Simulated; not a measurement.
# TlF: the gap against volume

TlF, Fm-3m, a = 5.408 Å. The structure is a COD entry; whether it is the stable form wasn't checked. The program: LDA, PAW, 420 eV, Γ-centred 10×10×10 mesh on 2 atoms, Gaussian smearing 0.02 eV; no spin polarisation. Shape and atoms are relaxed at each volume; x = ln(V/V0) with V0 = 19.774 Å³/atom. The gap is read at the mesh points alone.

```
      x gap y (eV)
-0.0619           ?
-0.0305       1.462
 0.0000       1.581
 0.0296       1.692
 0.0583       1.795
```

Fit a straight line to the other rows, give the volume deformation potential of the gap and its pressure coefficient, and predict the missing gap. B0 = 48.6 GPa.

Means x = 0.01435, y = 1.6325; Σ(Δx)² = 0.004382, ΣΔxΔy = 0.01644; the slope is their ratio. y = 1.5787 + 3.7509 x. The slope is the deformation potential a = dE_g/d ln V = 3.75 eV, and dE_g/dP = −a/B0 = -77.2 meV/GPa. At x = -0.0619 the fit asked for gives 1.347 eV. The run gave 1.334 eV, so the fit is 0.013 eV too high, 2.8 % of the span of the series, against an rms of 0.002 eV on the fitted rows. The row lies outside the fitted range. With a term in x² added, a fit to the same known rows predicts 1.334 eV, so most of the miss is curvature that the known rows already hold.

Spin-orbit coupling is left out, which matters for the bands of heavy elements.

Cost: 5 runs of about 1.1 core-minutes in all, on Arm Neoverse V1 (shared hosts).